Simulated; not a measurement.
## NiBi: the effect of functional

Crystal: NiBi.

```xyz
4
Lattice="4.1179 0.0000 0.0000 -2.0590 3.5662 0.0000 0.0000 0.0000 5.2438" Properties=species:S:1:pos:R:3 pbc="T T T"
Bi    2.0590    1.1887    3.9329
Bi    0.0000    2.3775    1.3110
Ni    0.0000    0.0000    0.0000
Ni    0.0000    0.0000    2.6219
```

The cell comes from a database or a generator and needn't be the stable form of this composition.

Alike in all runs:

```yaml
Program: an electronic-structure code
Task: band structure
Potentials_or_basis: all-electron LAPW, scalar-relativistic
Basis_error_allowed: 0.002 eV/atom
k_mesh: 8 × 8 × 5
Occupations: fermi-dirac, width 0.05 eV
Spin: collinear spin, ferromagnetic start
Starting_moments: "[0.0, 0.0, 1.0, 1.0] μB"
```

| functional | cutoff | pressure (GPa) |
| --- | --- | --- |
| PBEsol | 253 eV (chosen from the basis error) | ? |
| LDA | 254 eV (chosen from the basis error) | -5.3 |
| r2SCAN | 253 eV (chosen from the basis error) | -0.1 |

Question: What does the run with functional PBEsol give?

Answer: Pressure -2.1 GPa.

Caveats: the starting moments weren't kept.

Wall times with 4 atoms in the input: LDA band structure, 34 s; PBEsol band structure, 34 s; r2SCAN band structure, 53 s. They ran on 4 threads of Arm Neoverse V2. This isn't a like-for-like benchmark. The hosts were shared, so the times are rough. The program was a development build.
